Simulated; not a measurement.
## ScS: single point with r2SCAN

Crystal: ScS.

```xyz
2
Lattice="0.0000 2.5830 2.5830 2.5830 0.0000 2.5830 2.5830 2.5830 0.0000" Properties=species:S:1:pos:R:3 pbc="T T T"
Sc    2.5830    2.5830    2.5830
S     0.0000    0.0000    0.0000
```

```json
{
  "Program": "unnamed code",
  "Task": "single point",
  "Functional": "r2SCAN",
  "Potentials or basis": "built-in PAW",
  "Cutoff": "500 eV (not typed: the program's choice for these potentials)",
  "k mesh": "9 × 9 × 9",
  "Occupations": "gaussian, width 0.05 eV",
  "Spin": "collinear spin, ferromagnetic start",
  "Starting moments": "[0.5, 0.0] μB"
}
```

```json
{
 "Pressure": "2.7 GPa",
 "Band gap on the k mesh": "none (metal or under the smearing width)",
 "Net moment": "0.00 μB per cell",
 "Absolute moment": "0.00 μB per cell"
}
```

Levels at points of the mesh, in eV from the Fermi level:
Spin up:
| k point | band 6 | band 7 | band 8 | band 9 | band 10 | band 11 | band 12 | band 13 |
| --- | --- | --- | --- | --- | --- | --- | --- | --- |
| (0.00, 0.00, 0.00) | -3.43 | -3.43 | -3.43 | -0.34 | -0.34 | -0.34 | 0.20 | 0.20 |
Spin down:
```
           k point  band 5  band 6  band 7  band 8  band 9  band 10  band 11  band 12  band 13  band 14
(0.00, 0.00, 0.00)  -16.56   -3.43   -3.43   -3.43   -0.34    -0.34    -0.34     0.20     0.20     3.18
```

Run time: 5 s on 2 threads of Arm Neoverse V1 (shared host), peak memory 0.41 GiB.

Caveat: the magnetic or orbital state may not be the lowest; the PAW data sets come from PBE, with cores solved anew for the run's functional, which leaves a small shift of forces and pressure; the starting moments weren't kept.
